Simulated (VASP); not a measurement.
# SiO2 (Quartz) (P3_121) in VASP: further runs, part 2 of 2

VASP 6.6.1.

## (4) Relaxation of shape and atoms at fixed volume, PBE+D3(BJ) (a relaxed cell with its volume scaled by 0.94)

Contents of INCAR:

```
SYSTEM = SiO2
PREC     = Accurate       ! precision mode
ENCUT    = 600            ! plane-wave cutoff, eV
EDIFF    = 1E-7           ! SCF threshold, eV
ISMEAR   = 0              ! smearing method
SIGMA    = 0.03           ! smearing width, eV
LREAL    = .FALSE.        ! projectors in reciprocal space
LASPH    = .TRUE.         ! aspherical terms in the spheres
NELM     = 80             ! most SCF steps
ALGO     = Normal         ! electronic algorithm
ISIF     = 4              ! what is computed and relaxed
LWAVE    = .FALSE.        ! write WAVECAR
LCHARG   = .FALSE.        ! write CHGCAR
GGA      = PE             ! functional
IVDW     = 12             ! dispersion correction
IBRION   = 2              ! ionic algorithm
NSW      = 40             ! ionic steps
EDIFFG   = -0.01          ! ionic threshold
KPAR     = 4
```

Contents of KPOINTS:

```
regular mesh
0
G
  6 6 5
  0 0 0
```

Contents of POSCAR:

```
SiO2                                    
1.0
    4.8109803542     -0.0000000000      0.0000000000
   -2.4054901771      4.1664312038      0.0000000000
   -0.0000000000      0.0000000000      5.3096323687
  Si              O             
     3     6
Direct
     0.5345285951607902    1.0000000000000000    0.3333333332999970
     0.0000000000000000    0.5345285951607902    0.6666666667000030
     0.4654714048392097    0.4654714048392097    0.0000000000000000
     0.1354781726754608    0.4101542331667137    0.8871536313824081
     0.5898457668332864    0.7253239395087471    0.2204869646824051
     0.2746760604912528    0.8645218273245392    0.5538202980824111
     0.4101542331667137    0.1354781726754608    0.1128463686175919
     0.7253239395087471    0.5898457668332864    0.7795130353175949
     0.8645218273245392    0.2746760604912528    0.4461797019175889
```

On the command line:

```bash
cat potpaw_PBE.64/Si/POTCAR potpaw_PBE.64/O/POTCAR > POTCAR
mpirun -np 4 vasp_std > vasp.out
```

It took 4.3 min on 4 MPI ranks of Intel Xeon Platinum 8259CL at 2.50GHz (Skylake/Cascade Lake), shared host; peak memory 0.3 GiB.

It converged, with:

- Free energy: -72.3179 eV
- Energy gained by relaxing: 23.5 meV/atom
- Ionic steps: 16
- Pressure after relaxing: 2.9 GPa
- Largest force after relaxing: 0.009 eV/Å
- Band gap on the k mesh: 6.03 eV, indirect (least direct gap 6.24 eV)
- Dispersion energy per atom: -0.154 eV

Forces on the atoms (eV/Å):
```
Si  -0.006  0.000  0.000
Si   0.003 -0.006  0.000
Si   0.003  0.006  0.000
O   -0.009  0.000  0.000
O    0.005 -0.008  0.000
O    0.004  0.008  0.000
O    0.004 -0.008  0.000
O   -0.009  0.000  0.000
O    0.005  0.008  0.000
```

Stress tensor (GPa, compression positive):
```
2.99 0.00 0.00
0.00 2.99 0.00
0.00 0.00 2.79
```

Step by step:
| step | energy change (eV) | largest force (eV/Å) | pressure (GPa) |
| --- | --- | --- | --- |
| 1 | 0.0000 | 0.7663 | 13.32 |
| 2 | -0.1254 | 0.3769 | 8.93 |
| 3 | -0.1597 | 0.2664 | 5.24 |
| 4 | -0.1835 | 0.2947 | 4.46 |
| 5 | -0.1953 | 0.4442 | 3.41 |
| 6 | -0.2031 | 0.3001 | 3.13 |
| 7 | -0.2098 | 0.0568 | 2.58 |
| 8 | -0.2098 | 0.0585 | 2.57 |
| 9 | -0.2100 | 0.0552 | 2.59 |
| 10 | -0.2105 | 0.0452 | 2.66 |
| 11 | -0.2111 | 0.0273 | 2.80 |
| 12 | -0.2111 | 0.0359 | 3.10 |
| 13 | -0.2114 | 0.0182 | 2.96 |
| 14 | -0.2114 | 0.0151 | 2.94 |
| 15 | -0.2114 | 0.0129 | 2.94 |
| 16 | -0.2114 | 0.0094 | 2.92 |

Final structure:
```xyz
9
Lattice="4.7948 0.0000 0.0000 -2.3974 4.1524 0.0000 0.0000 0.0000 5.3455" Properties=species:S:1:pos:R:3 pbc="T T T"
Si    2.6045    0.0000    1.7818
Si   -1.3023    2.2556    3.5637
Si    1.0951    1.8968    5.3455
O    -0.4130    1.6797    4.7978
O     1.1492    2.9549    1.2341
O    -0.7362    3.6702    3.0159
O     1.6612    0.4822    0.5478
O     1.9844    2.4727    4.1114
O     3.5466    1.1975    2.3296
```

Levels at points of the mesh, in eV from the valence-band top:
```csv
k point,band 22,band 23,band 24,band 25,band 26,band 27
"(0.00, 0.00, 0.00)",-1.07,-0.21,-0.21,6.03,9.27,9.27
"(0.50, 0.00, 0.00)",-0.60,-0.29,-0.04,8.40,9.15,9.50
```

Caveat: an odd mesh through Γ misses points on the zone boundary, where band edges often lie.

## (5) Relaxation of shape and atoms at fixed volume, PBE+D3(BJ) (a relaxed cell with its volume scaled by 0.96)

INCAR is that of step 4.

KPOINTS is that of step 4.

POSCAR, as its differences from that of step 4:

```diff
@@ -2,5 +2,5 @@
 1.0
-    4.8109803542     -0.0000000000      0.0000000000
-   -2.4054901771      4.1664312038      0.0000000000
-   -0.0000000000      0.0000000000      5.3096323687
+    4.8448616138     -0.0000000000      0.0000000000
+   -2.4224308069      4.1957732354      0.0000000000
+   -0.0000000000      0.0000000000      5.3470253779
   Si              O
```

On the command line:

```bash
cat potpaw_PBE.64/Si/POTCAR potpaw_PBE.64/O/POTCAR > POTCAR
mpirun -np 4 vasp_std > vasp.out
```

Run time: 3.8 min. Hardware: 4 MPI ranks of Intel Xeon Platinum 8259CL at 2.50GHz (Skylake/Cascade Lake), shared host; peak memory 0.32 GiB.

Results (log left out):

- Free energy: -72.3570 eV
- Energy gained by relaxing: 10.1 meV/atom
- Ionic steps: 13
- Pressure after relaxing: 1.9 GPa
- Largest force after relaxing: 0.009 eV/Å
- Band gap on the k mesh: 5.97 eV, indirect (least direct gap 6.20 eV)
- Dispersion energy per atom: -0.150 eV

Forces on the atoms (eV/Å):
```
Si   0.004  0.000  0.000
Si  -0.002  0.004  0.000
Si  -0.002 -0.004  0.000
O    0.001 -0.003  0.008
O    0.002  0.002  0.008
O   -0.003  0.001  0.008
O   -0.003 -0.001 -0.008
O    0.001  0.003 -0.008
O    0.002 -0.002 -0.008
```

Stress tensor (GPa, compression positive):
```
1.90 0.00 0.00
0.00 1.90 0.00
0.00 0.00 1.76
```

The path:
| step | energy change (eV) | largest force (eV/Å) | pressure (GPa) |
| --- | --- | --- | --- |
| 1 | 0.0000 | 0.4899 | 8.42 |
| 2 | -0.0518 | 0.2483 | 5.81 |
| 3 | -0.0676 | 0.1805 | 3.36 |
| 4 | -0.0778 | 0.2078 | 2.85 |
| 5 | -0.0818 | 0.3152 | 2.28 |
| 6 | -0.0851 | 0.2408 | 2.13 |
| 7 | -0.0898 | 0.0546 | 1.69 |
| 8 | -0.0899 | 0.0454 | 1.64 |
| 9 | -0.0900 | 0.0427 | 1.65 |
| 10 | -0.0903 | 0.0350 | 1.69 |
| 11 | -0.0907 | 0.0201 | 1.76 |
| 12 | -0.0907 | 0.0159 | 1.91 |
| 13 | -0.0908 | 0.0087 | 1.85 |

Final structure:
```
Si O
1.0
     4.83354    0.00000    0.00000
    -2.41677    4.18597    0.00000
     0.00000    0.00000    5.37209
Si O
3 6
Cartesian
  2.6118 0.0000 1.7907
  3.5276 2.2619 3.5814
  1.1109 1.9241 0.0000
  -0.3908 1.7019 4.8042
  1.1383 2.9966 1.2229
  -0.7475 3.6735 3.0136
  1.6692 0.5125 0.5678
  2.0260 2.4841 4.1492
  3.5551 1.1893 2.3585
```

Levels at points of the mesh, in eV from the valence-band top:
```
           k point  band 20  band 21  band 22  band 23  band 24  band 25  band 26  band 27  band 28  band 29
(0.00, 0.00, 0.00)    -1.06    -1.06    -0.98    -0.23    -0.23     5.97     9.25     9.25    10.09    10.09
(0.50, 0.00, 0.00)    -1.05    -0.93    -0.64    -0.28    -0.05     8.30     9.06     9.49     9.58    10.78
```

Caveat: an odd mesh through Γ misses points on the zone boundary, where band edges often lie.

## (6) Overview

```tsv
task	cell	gap on the mesh (eV)	pressure (GPa)	largest force (eV/Å)
relaxation of cell and atoms	relaxed	5.84	0.0	-
relaxation of shape and atoms at fixed volume	atoms relaxed at fixed volume from: a relaxed cell with its volume scaled by 0.94	6.03	2.9	0.01
relaxation of shape and atoms at fixed volume	atoms relaxed at fixed volume from: a relaxed cell with its volume scaled by 0.96	5.97	1.9	0.01
```

Alike in all rows: level PBE+D3(BJ); potentials or basis VASP PAW PBE potentials, release 64 (Si, O); no spin polarisation; k mesh 6 × 6 × 5; cutoff (eV) 600; smearing gaussian 0.03 eV.

Caveats: an odd mesh through Γ misses points on the zone boundary, where band edges often lie.

Absolute energies hang on the potentials; compare differences alone.
